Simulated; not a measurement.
**MgSc: what symmetry allows forces and stress to be**

```
Mg Sc
1.0
     5.19868    0.00000    0.00000
     0.00000    3.36280    0.00000
     0.00000    0.00000    5.34891
Mg Sc
2 2
Cartesian
  3.8990 1.6814 4.3081
  1.2997 1.6814 1.0408
  3.8990 0.0000 1.6263
  1.6747 0.0000 3.7226
```

The calculation used an electronic-structure code, DFT PBE, scalar-relativistic, plane waves, PAW.

Settings: cutoff 420 eV, Γ-centred mesh 8×12×8 on the computed 4-atom cell, Gaussian smearing of 0.10 eV; no spin polarisation.

This distorted cell has space group Pm, with 2 operations.

Without a calculation: in which directions can each atom feel a force?

A force must be left unchanged by every operation that keeps its atom in place, so it lies in the space that those operations leave fixed. Atoms that the group maps onto each other feel forces of one size.
| atom | site symmetry | operations at the site | equivalent to atom | allowed force (Cartesian) |
| --- | --- | --- | --- | --- |
| Mg1 | m | 2 | 1 | in the plane normal to (0.00, 1.00, 0.00) |
| Mg2 | m | 2 | 2 | in the plane normal to (0.00, 1.00, 0.00) |
| Sc3 | m | 2 | 3 | in the plane normal to (0.00, 1.00, 0.00) |
| Sc4 | m | 2 | 4 | in the plane normal to (0.00, 1.00, 0.00) |

That leaves 8 independent force components of 12, tied by 2 conditions that the forces sum to zero, so 6 remain. A relaxation in this cell that keeps the symmetry moves the atoms in these directions alone.

And the stress tensor?

It must be invariant under the point group, which leaves 4 independent components: yz, xy vanish.

Do the computed values obey this?

Yes. Forces (eV/Å):
```
Mg1  1.358  0.000  0.096
Mg2  0.040  0.000  0.039
Sc3  0.249  0.000 -0.173
Sc4 -1.647  0.000  0.038
```

Stress (GPa, compression positive, xx yy zz yz xz xy): 2.05 1.48 0.33 0.00 -0.09 0.00. The program imposes the same operations on density, forces and stress, so this confirms the analysis and is no independent test of the calculation.

The PBE single point behind this (4 atoms in its input) took 42 s of wall time on one thread (processor not recorded). The command was `dft run input.yaml --threads 1 --pin off --max-ram 1331MiB --backend cpu --events-out ev --progress --plain --runs-dir out`. The program was a development build.
